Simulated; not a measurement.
Crystal: TiP.

```
Ti P
1.0
     4.23391    0.00000    0.00000
    -2.11696    3.66667    0.00000
     0.00000    0.00000    4.87092
Ti P
2 2
Direct
  0.33333 0.66667 0.25000
  0.66667 0.33333 0.75000
  0.66667 0.33333 0.25000
  0.33333 0.66667 0.75000
```

The cell comes from a database or a generator and needn't be the stable form of this composition.

Base run:

```yaml
Program: an electronic-structure code
Functional: PBEsol
Potentials_or_basis: built-in PAW
Cutoff: 420 eV
Density_cutoff: 1680 eV
k_mesh: 7 × 7 × 6
Occupations: fermi-dirac, width 0.05 eV
Spin: no spin polarisation
Hubbard_terms: Ti d U = 4 eV
```

Its results: band gap on the k mesh none (metal or under the smearing width); pressure 0.4 GPa.

Task: The run is repeated on the same cell with these changes: hubbard terms from Ti d U = 4 eV to Ti d U = 1 eV. What comes out?

Result: Band gap on the k mesh none (metal or under the smearing width); pressure -2.7 GPa.

Caveats: U without spin polarisation on a metal has little footing; the PAW data sets come from PBE, with cores solved anew for the run's functional, which leaves a small shift of forces and pressure; the U is typed as a test and isn't derived for this compound.

Not every run made on this cell is shown here.

Of two timed runs behind this (inputs of 4 atoms), the shorter took 14 s of wall time and the longer 15 s, on 2 threads of Intel Xeon at 2.5 GHz (Skylake/Cascade Lake). Launch command: `dft run input.yaml --threads 2 --pin off --max-ram 5632MiB --backend cpu --events-out ev --progress --plain --runs-dir out`. The hosts were shared, and the program was a development build.
